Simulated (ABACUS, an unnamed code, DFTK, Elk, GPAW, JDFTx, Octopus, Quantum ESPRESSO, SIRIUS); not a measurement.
WS2: 10 runs at one level of theory

```
W S
1.0
     3.18352    0.00000    0.00000
    -1.59176    2.75701    0.00000
     0.00000    0.00000   16.95058
W S
1 2
Direct
  0.00000 0.00000 0.00000
  0.33333 0.66667 0.09200
  0.33333 0.66667 0.90800
```

Measurements of this composition are mostly on another form, of space group No. 194.

The cell holds a layer with vacuum beside it, so values per volume hang on the cell's height.

Alike in all runs: task single point; functional PBEsol; k mesh 10 × 10 × 2; occupations fermi-dirac, width 0.05 eV; no spin polarisation; no spin-orbit coupling.

```
                                        program and potentials  plane-wave cutoff (eV)  notes  largest force (eV/Å)
                         Elk, all-electron APW+lo, large basis                       -      -                 0.107
   ABACUS, PseudoDojo NC SR 0.4.1 PBEsol standard, plane waves                    1007      -                 0.125
JDFTx, PseudoDojo-SR-PBEsol-0.4.1-standard with smoothed tails                    1007      -                 0.123
            DFTK, PseudoDojo SR PBEsol 0.4.1 standard (PBEsol)                    1007      -                 0.124
                             Quantum ESPRESSO, GBRV 1.5 PBEsol                     762      -                 0.097
                 SIRIUS, all-electron FP-LAPW, apw+lo standard                       -      -                 0.122
               unnamed, all-electron LAPW, scalar-relativistic                       -      -                 0.124
SIRIUS, PseudoDojo 0.4.1 PBEsol standard (scalar relativistic)                    1030      -                 0.124
             GPAW, PAW data sets generated for this functional                     600      -                 0.120
           Octopus, pseudodojo_pbesol (PseudoDojo 0.4, PBEsol)                       -      -                 0.127
```

Force on atom 2 (S), eV/Å:

```
                                        program and potentials      x      y       z
                         Elk, all-electron APW+lo, large basis  0.000  0.000  -0.107
   ABACUS, PseudoDojo NC SR 0.4.1 PBEsol standard, plane waves  0.000  0.000  -0.125
JDFTx, PseudoDojo-SR-PBEsol-0.4.1-standard with smoothed tails  0.000  0.000  -0.123
            DFTK, PseudoDojo SR PBEsol 0.4.1 standard (PBEsol)  0.000  0.000  -0.124
                             Quantum ESPRESSO, GBRV 1.5 PBEsol  0.000  0.000  -0.097
                 SIRIUS, all-electron FP-LAPW, apw+lo standard  0.000  0.000  -0.122
               unnamed, all-electron LAPW, scalar-relativistic  0.000  0.000  -0.124
SIRIUS, PseudoDojo 0.4.1 PBEsol standard (scalar relativistic)  0.000  0.000  -0.124
             GPAW, PAW data sets generated for this functional  0.000  0.000  -0.120
           Octopus, pseudodojo_pbesol (PseudoDojo 0.4, PBEsol)  0.000  0.000  -0.127
```

Differences between rows come from potentials, basis sets and numerical settings, since the functional is the same but for its coding. Runs on potential files found faulty are left out.

Time and hardware: PBEsol single point in the unnamed code, 32 s on 2 threads. The hosts were shared with other jobs. The unnamed code was a development build. The version of Quantum ESPRESSO was 7.5.
